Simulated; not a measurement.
Runs of the program on SnTe. Symmetry: F-43m, No. 216, cubic system. The conventional cell has a = 7.222 Å, b = 7.222 Å, c = 7.222 Å, α = 90.00°, β = 90.00°, γ = 90.00°. Te (site symmetry -43m) is surrounded by 4 Sn at 3.13 Å. Around Sn (site symmetry -43m) lie 4 Te at 3.13 Å. Measurements of this composition are mostly on another form, of space group No. 225.

```tsv
level	cell	target pressure (GPa)	gap on the mesh (eV)	pressure (GPa)	relaxed volume (Å³/atom)
r2SCAN	relaxed to 10 GPa	10	(a)	10.0	-
r2SCAN+D4	relaxed	-	0.31	0.0	45.47
r2SCAN	relaxed	0	0.34	0.0	46.01
r2SCAN+D3(BJ)	relaxed	-	0.31	0.0	45.41
r2SCAN	relaxed	-	0.34	0.0	46.01
```

Alike in all rows: task relaxation of cell and atoms; potentials or basis built-in PAW; no spin polarisation; k mesh 7 × 7 × 7; cutoff (eV) 500; smearing fermi-dirac 0.05 eV.

Task: Fill in the values left out.

Result: (a) none.

Caveats: the plane-wave basis is chosen anew once the cell has moved, so the energies of steps on either side of that aren't comparable; the PAW data sets come from PBE, with cores solved anew for the run's functional, which leaves a small shift of forces and pressure; odd divisions of the mesh miss points on the zone boundary, where band edges often lie, so the gap on the mesh can be too wide (some runs); spin-orbit coupling is left out, which moves the levels of the heavy elements (some runs); the volume moved by over 15 % (some runs); the dispersion damping was fitted for another functional or another form of the correction (some runs).

A k mesh can miss the band edges, and the runs leave out spin-orbit coupling on Sn, Te.

Wall-clock times with 2 atoms in the input: r2SCAN cell relaxation (3 runs), 18 to 37 s each; r2SCAN+D4 cell relaxation, 23 s; r2SCAN+D3(BJ) cell relaxation, 25 s. They ran on 2 threads of Arm Neoverse V1. Launch command: `dft run input.yaml --threads 2 --pin off --max-ram 5632MiB --backend cpu --events-out ev --progress --plain --runs-dir out`. The times give a sense of scale, and aren't a controlled comparison. The hosts were shared, and the program was a development build.
